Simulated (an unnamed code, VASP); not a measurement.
# Cross-check of PbF2 (Fluorocronite) between VASP and the unnamed code, part 2 of 2

Wanted: the spread between two codes on one cell, functional and k mesh. The cell is taken from a series of runs on this material, whose earlier steps may have relaxed, scaled, displaced or heated it; both programs get it as it stands.

VASP 6.6.1 and the unnamed code.

So far. Step 2 (VASP: relaxation of cell and atoms, PBEsol, spin-orbit …): VASP adds spin-orbit coupling inside the spheres on scalar-relativistic partial waves, which describe the 6p1/2 states imperfectly, so such gaps can be off by a tenth of an eV or more.

## (3) the unnamed code: relaxation of cell and atoms, PBEsol, spin-orbit coupling

Level of this step: the unnamed code beside VASP: Kohn-Sham DFT, plane waves, PBEsol, spin-orbit coupling (unnamed code).

The unnamed code runs on its fully relativistic PAW (standard-fr) files.

The same cell, functional, mesh and smearing now go to the unnamed code, which takes its cutoff from its data sets.

input.yaml

```yaml
crystal:
  lattice:
    - [0.0, 2.96985, 2.96985]
    - [2.96985, 0.0, 2.96985]
    - [2.96985, 2.96985, 0.0]
  atoms:
    - { symbol: Pb, position: [0.0, 0.0, 0.0] }
    - { symbol: F, position: [0.25, 0.25, 0.25] }
    - { symbol: F, position: [0.75, 0.75, 0.75] }
kpoints:
  mp_grid: { grid: [6, 6, 6] }
hamiltonian:
  xc: pbesol
  pseudopotentials: { kind: paw_fr }
scf:
  occupations: { method: gaussian, width: 0.02 }
output:
  forces: true
  stress: true
  eigenvalues: true
  write_density: true
  write_potential: true
  elf: true
  volumetric_format: npy
magnetization:
  noncollinear: true
  spin_orbit: true
relax:
  adjacent_minimum: "off"
  f_tol: 0.005
  max_steps: 60
  cell: { stress_tol: 0.03 }
```

On the command line:

```console
dft run input.yaml --threads 4 --pin off --max-ram 8192MiB --backend cpu --events-out ev --progress --plain --runs-dir out
```

Numbers of over 12 decimals in the logs are rounded to 6 here.

The program printed:

```text
Engine: dft, x86_64-unknown-linux-gnu
Pseudopotentials: kind: paw_fr
Pseudopotential: Pb, paw_fr, valence charge 14, recommended cutoff 420 eV (normal), Pb.paw#standard-fr
Pseudopotential: F, paw_fr, valence charge 7, recommended cutoff 420 eV (normal), F.paw#standard-fr
Functional definition: PBEsol
  exchange = pbesol_x
  correlation = pbesol_c
non-collinear run that drives no moment, with spin-orbit: no starting moment large enough to seed its density (crystal.atoms[].spin), no starting occupations that ask for one, no magnetisation constraint and no magnetic field, so the semilocal B_xc is pinned to zero
Crystal: 3 atoms, lattice volume = 52.388 Å³
Basis set: ecut = 420 eV, 965 PW (Γ), exchange–correlation on 60×60×60 points (8 copies of the dense FFT grid, shifted against one another)
Bands: 36, of which v1, the nominal top of the filled ones, is band 28 counted from 1 (27 counted from 0)
Symmetry: 48 space group operations + 48 with time reversal
Magnetic group: BNS 225.117 (UNI 1619), of the structure as read, at distance tolerance 3.7e-5 Å
k-points: 16 of 216
Projection manifold: j_resolved (fully-relativistic pseudo-atomic orbitals)
Non-local potential: Pb, projectors of the file, l = 0: 2, l = 1: 4, l = 2: 4, l = 3: 4
Non-local potential: F, projectors of the file, l = 0: 2, l = 1: 4, l = 2: 2
PAW form: soft (Blöchl's): semilocal exchange-correlation on the pseudo side does not see the compensation charge
PAW frozen core: Pb, regenerated for the run's functional, and the local potential with it (the file was generated under x = pbe(κ = 0.804, μ = 0.219515), c = pbe(β = 0.066725))
PAW frozen core: F, regenerated for the run's functional, and the local potential with it (the file was generated under x = pbe(κ = 0.804, μ = 0.219515), c = pbe(β = 0.066725))
PAW one-centre angular grid: Pb, 590 points (default); XC on 96 Gauss nodes
PAW one-centre angular grid: F, 110 points (default); XC on 64 Gauss nodes
Initial density: superposition of atomic densities (chi_scale 0.1, normalization cell, long waves kept (reshape's long-wave potential 0.01 eV rms))
Initial wavefunctions: pseudopotential atomic-orbital guess
Functional: x = pbesol(κ = 0.804, μ = 0.123457), c = pbesol(β = 0.046)
SCF iter   1: F=—  HF=-13395.570100 eV  |F-HF|=—  |Δ(HF+E_count)|=         —  Δρ=8.71e-2  dr2=3.22e0  dr2_m=0.00e0 (ungated)  ethr=3.10e-3  |M|=0.00e0 ∫|m|=0.00e0 μB  |m|>n=0.0e0 m-floor=0.0e0 τ_xc=0.0e0  β_m=0.30  ⟨swp⟩=9.4  Hψ=1566  notcnv=0
preconditioner: auto → none  [insulator: Δε(μ)=2.855 eV  Ē_g=17.069 eV  σ=0.020 eV  W_gap=1.00  n_scr=14 (ndim 8)  ℏωp=27.1 eV  f_vac=0.064  D(μ)=0.00/eV (n_scr^D=0)  ε∞_Penn≈3.5]
SCF iter   2: F=—  HF=-13394.673766 eV  |F-HF|=—  |Δ(HF+E_count)|=   8.96e-1  Δρ=2.26e-2  dr2=2.91e-1  dr2_m=0.00e0 (ungated)  ethr=3.10e-3  |M|=0.00e0 ∫|m|=0.00e0 μB  |m|>n=0.0e0 m-floor=0.0e0 τ_xc=0.0e0  β_m=0.31  ⟨swp⟩=3.0  Hψ=670  notcnv=0  defer=34
SCF iter   3: F=—  HF=-13394.633562 eV  |F-HF|=—  |Δ(HF+E_count)|=   4.02e-2  Δρ=1.36e-2  dr2=8.03e-2  dr2_m=0.00e0 (ungated)  ethr=1.04e-3  |M|=0.00e0 ∫|m|=0.00e0 μB  |m|>n=0.0e0 m-floor=0.0e0 τ_xc=0.0e0  β_m=0.48  ⟨swp⟩=3.8  Hψ=594  notcnv=0  defer=34
SCF iter   4: F=—  HF=-13394.656099 eV  |F-HF|=—  |Δ(HF+E_count)|=   2.25e-2  Δρ=5.22e-3  dr2=1.02e-2  dr2_m=0.00e0 (ungated)  ethr=2.87e-4  |M|=0.00e0 ∫|m|=0.00e0 μB  |m|>n=0.0e0 m-floor=0.0e0 τ_xc=0.0e0  β_m=0.63  ⟨swp⟩=3.0  Hψ=554  notcnv=0  defer=34
SCF iter   5: F=—  HF=-13394.663624 eV  |F-HF|=—  |Δ(HF+E_count)|=   7.52e-3  Δρ=6.54e-4  dr2=1.82e-4  dr2_m=0.00e0 (ungated)  ethr=3.64e-5  |M|=0.00e0 ∫|m|=0.00e0 μB  |m|>n=0.0e0 m-floor=0.0e0 τ_xc=0.0e0  β_m=0.70  ⟨swp⟩=2.9  Hψ=506  notcnv=0  defer=34
SCF iter   6: F=—  HF=-13394.663761 eV  |F-HF|=—  |Δ(HF+E_count)|=   1.37e-4  Δρ=5.50e-5  dr2=1.02e-6  dr2_m=0.00e0 (ungated)  ethr=6.49e-7  |M|=0.00e0 ∫|m|=0.00e0 μB  |m|>n=0.0e0 m-floor=0.0e0 τ_xc=0.0e0  β_m=0.84  ⟨swp⟩=2.0  Hψ=484  notcnv=0  defer=34
SCF iter   7: F=—  HF=-13394.663760 eV  |F-HF|=—  |Δ(HF+E_count)|=   2.48e-7  Δρ=9.89e-6  dr2=5.71e-8  dr2_m=0.00e0 (ungated)  ethr=3.57e-10  |M|=0.00e0 ∫|m|=0.00e0 μB  |m|>n=0.0e0 m-floor=0.0e0 τ_xc=0.0e0  β_m=0.86  ⟨swp⟩=17.1  Hψ=2472  notcnv=0
SCF iter   8: F=-13394.663760 eV  HF=-13394.663760 eV  |F-HF|=5.46e-11  |Δ(HF+E_count)|=   1.30e-8  Δρ=1.28e-6  dr2=8.94e-10  dr2_m=0.00e0 (ungated)  ethr=2.04e-10  |M|=0.00e0 ∫|m|=0.00e0 μB  |m|>n=0.0e0 m-floor=0.0e0 τ_xc=0.0e0  ⟨swp⟩=6.7  Hψ=1734  notcnv=0
SCF 1 converged in 8 iterations: F = -13394.663760 eV  dr2 = 8.94e-10
  greatest PAW one-centre occupation: 0.982 electrons in one spin orbital (limit 2), on the Pb atom at site 0 (counted from 0), in its partial waves of l = 2
[...]
SCF 5 converged in 6 iterations: F = -13394.669969 eV  dr2 = 1.04e-12
relax step   5: F+E_penalty+E_count = -13394.66996877 eV  Δ(F+E_penalty+E_count) = +2.821e-3 eV  max|allowed force component| = 1.099e-16 eV/Å  Δτ_max = 0.0000 Å  P = -0.128 GPa  Ω = 51.310 Å³  stress off target by 1.28e-1 GPa  SCF on the basis re-selected at this cell (its energy is not comparable with the rows above)  (6 SCF iters)
[...]
relax step   6: F+E_penalty+E_count = -13394.67024871 eV  Δ(F+E_penalty+E_count) = -2.799e-4 eV  max|allowed force component| = 1.068e-16 eV/Å  Δτ_max = 0.0000 Å  P = -0.005 GPa  Ω = 51.231 Å³  energy of the carried Pulay correction = +2.473e-4 eV  (4 SCF iters, dr2 threshold 4.08e-8 eV, accepted)
[...]
relax step   7: F+E_penalty+E_count = -13394.67006506 eV  Δ(F+E_penalty+E_count) = +1.837e-4 eV  max|allowed force component| = 1.022e-16 eV/Å  Δτ_max = 0.0000 Å  P = -0.011 GPa  Ω = 51.231 Å³  stress off target by 1.09e-2 GPa  SCF on the basis re-selected at this cell (its energy is not comparable with the rows above)  (5 SCF iters)
basis re-selected at this cell: Δ(F+E_penalty+E_count) = +1.837e-4 eV, ΔP = -0.006 GPa vs the last step (what re-selecting the basis moved, of the pressure what is left beyond the Pulay correction that the steps carried, after the strain that the cell walked since its last selection, with what the two solves' SCF thresholds leave and, on support functions, any second-order correction that the steps lacked; it is no m [...]
SCF converged after 5 iterations
Magnetization: |M| = 0.0000 μB,  M = (+0.0000, +0.0000, +0.0000) μB
Absolute magnetization: 0.0000 μB (∫|m|)
  site 0: m = (+0.0000, +0.0000, +0.0000) μB, |m| = 0.0000 μB  (R = 1.05 Å)
  site 1: m = (+0.0000, +0.0000, +0.0000) μB, |m| = 0.0000 μB  (R = 1.05 Å)
  site 2: m = (+0.0000, +0.0000, +0.0000) μB, |m| = 0.0000 μB  (R = 1.05 Å)
Free energy (F): -13394.670065 eV
Harris-Foulkes:  -13394.670065 eV  (|F-HF|=1.09e-11)
Internal energy: -13394.670065 eV  (E = F + TS)
E sigma→0 (E₀):  -13394.670065 eV
Fermi energy:    7.070010 eV
--- Per-component energies (eV) ---
  E_band       = -121.225730
  E_kinetic    = 697.740956
  E_local      = -2233.398946  (includes V_loc(G=0)·N_el)
  E_nonlocal   = 500.320708
  E_hartree    = 854.640568
  E_xc         = -377.261368
  E_vxc        = -336.509359  (∫ρ·V_xc dr)
  E_paw        = -10676.432105  (= ΣΔE_a)
  E_vpaw       = -458.664280  (= ΣTr[D̂ρ^β])
  E_aug_tail   = 0.004055  (compensation charges beyond the density's cutoff)
  E_ewald      = -2160.443408
  E_core_change = 0.159475  (= ΣΔE_core)
  E_smearing   = -0.000000  (= −TS)
  E_closure    = 0.000000  (closes the sum)
  Σ components = -13394.670065   (vs F -13394.670065, Δ=0.00e0)
--- Forces (eV/Å), atoms counted from 1 ---
  atom   1  Pb     0.00000000     0.00000000     0.00000000
  atom   2  F      0.00000000    -0.00000000    -0.00000000
  atom   3  F     -0.00000000     0.00000000     0.00000000
  max |Σ_I F_I| component: 1.62e-17 eV/Å
--- Stress (GPa, compression-positive) ---
       -0.010941      -0.000000      -0.000000
       -0.000000      -0.010941       0.000000
       -0.000000      -0.000000      -0.010941
  P = ⅓ Tr σ = -0.0109 GPa (-0.109 kbar)
--- Band table (eV; the first three rows and the last of 16) ---
  k-point 0: bands = [... 24 lower, 3.0411, 3.0411, 3.0411, 3.0411, 10.0561, 10.0561, 12.4709, 12.4709, ... 4 higher]
  k-point 1: bands = [... 24 lower, 2.9877, 2.9877, 3.6885, 3.6885, 9.9889, 9.9889, 11.9290, 11.9290, ... 4 higher]
  k-point 2: bands = [... 24 lower, 2.8790, 2.8790, 4.6540, 4.6540, 9.7536, 9.7536, 11.8565, 11.8565, ... 4 higher]
  k-point 15: bands = [... 24 lower, 3.4953, 3.4953, 5.0801, 5.0801, 9.7460, 9.7460, 11.8709, 11.8709, ... 4 higher]
--- Relaxed structure (5 steps of the walk, 5 accepted, 2 SCFs on fresh bases) ---
  F+E_penalty+E_count = -13394.67006506 eV   max|allowed force component| = 1.022e-16 eV/Å   (the final SCF, on the basis selected at the relaxed cell)
  cell:  # Å, volume = 51.2313 Å³
    - [0, 2.947826, 2.947826]
    - [2.947826, 0, 2.947826]
    - [2.947826, 2.947826, 0]
  atoms:
    - { symbol: Pb, position: [0, 0, 0] }
    - { symbol: F, position: [0.250000, 0.250000, 0.250000] }
    - { symbol: F, position: [0.75, 0.75, 0.75] }
```

Wall time 29 s (4 threads of Intel Xeon at 2.70GHz, shared host); peak memory 0.57 GiB.

## (4) Differences

Known differences besides the potentials themselves: spin-orbit coupling enters by fully relativistic files in the unnamed code and inside the spheres in VASP; the cutoff is 420 eV in the unnamed code and 600 eV in VASP; the unnamed code makes its cores anew for this functional, VASP keeps those of its PBE data sets; the unnamed code adds a Pulay correction to the stress that steers its cell, VASP none. Total energies have different zeros and are not compared.

Both answers:

```
                                         quantity  unnamed  VASP  difference
                                      volume (Å³)   51.23  51.07     +0.31 %
edge a after relaxation, in the typed setting (Å)   4.169  4.165     +0.11 %
```

## (5) What came out

| Item | Value |
| --- | --- |
| difference in volume (relaxation of cell and atoms, PBEsol, spin-orbit coupling) | 0.31 % |

What this shows: The difference in volume is 0.31 % (relaxation of cell and atoms, PBEsol, spin-orbit coupling), within the 1.2 % picked in this series as the mark of a large difference, as far as the stopping tolerances let one tell. Such differences can come from data sets, numerical settings and the points named under the comparisons, not from the functional's error against experiment.

[Lines on the potential files, build, host, timing and source positions are cut from VASP's logs without a mark.]

[Logs are printed without paths, hosts, clocks, repeated set-up lines and the standing remarks that a program may print on its own settings, such as how far it seeks lower states.]

[Hosts, paths, dates, database ids (printed as entryN), source tags and the programs' standing remarks are cut or masked in the printed files.]

[VASP runs that did not converge can be left out without a line of their own.]
